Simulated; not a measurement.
**Settings and field gradients in BeH₂O₂**

Cell: a Materials Project structure (computed, not necessarily an observed phase), atoms as given.

Space group P2_12_12_1 (No. 19); a = 4.8363, b = 4.8444, c = 5.7927 Å.

```
site  Wyckoff  site symmetry       x       y       z
  Be       4a              1  0.5753  0.1718  0.8748
  H5       4a              1  0.4975  0.4133  0.2026
  H9       4a              1  0.6928  0.7543  0.9408
 O13       4a              1  0.4105  0.2661  0.1100
 O17       4a              1  0.5345  0.8334  0.8568
```

One atom of each set is listed.

Reference run. Computed with an electronic-structure code: DFT, PBE, plane waves and PAW, scalar-relativistic, 420 eV cutoff, Γ-centred 4×4×4 k-points, Fermi–Dirac smearing 0.02 eV.

It gives V_zz (10²¹ V/m²) O17 11.45 (η 0.56), H9 3.56 (η 0.06), Be 0.10 (η 0.13), among others. Each of these runs changes the input as listed (caps on SCF iterations aside):

A. kpoints.mp_grid.grid: [4, 4, 4] → [1, 1, 1]
B. kpoints.mp_grid.shift: not typed → [0.5, 0.5, 0.5]; scf.algorithm: not typed → direct_min

(1) Which of these changes matter for the gradients?

## Answers

(1) 

```tsv
run	O17 V_zz (η)	H9 V_zz (η)	Be V_zz (η)	largest change of a gradient tensor, all atoms	note
A	11.71 (0.63)	3.57 (0.06)	-0.11 (0.38)	0.78	converged; mesh coarser than the reference's; on Be the largest value lies along another axis
B	11.45 (0.57)	3.56 (0.06)	0.10 (0.13)	0.00	converged
```

Run A moves them most, on O17 (V_zz from 11.45 to 11.71). Run A holds the Γ point alone as its k-mesh, so its numbers aren't properties of the crystal.

On the reference run: The largest force is 0.3 eV/Å, so the atoms aren't at the calculated equilibrium and relaxing them would move these values.

Cost: 3 timed runs behind this (inputs of 20 atoms) took 2.3 to 22 s of wall time each, on one thread of Arm Neoverse V2. Launch command: `dft run input.yaml --threads 1 --pin off --max-ram 2560MiB --backend cpu --events-out ev --progress --plain --runs-dir out`. The hosts were shared, and the program was a development build.
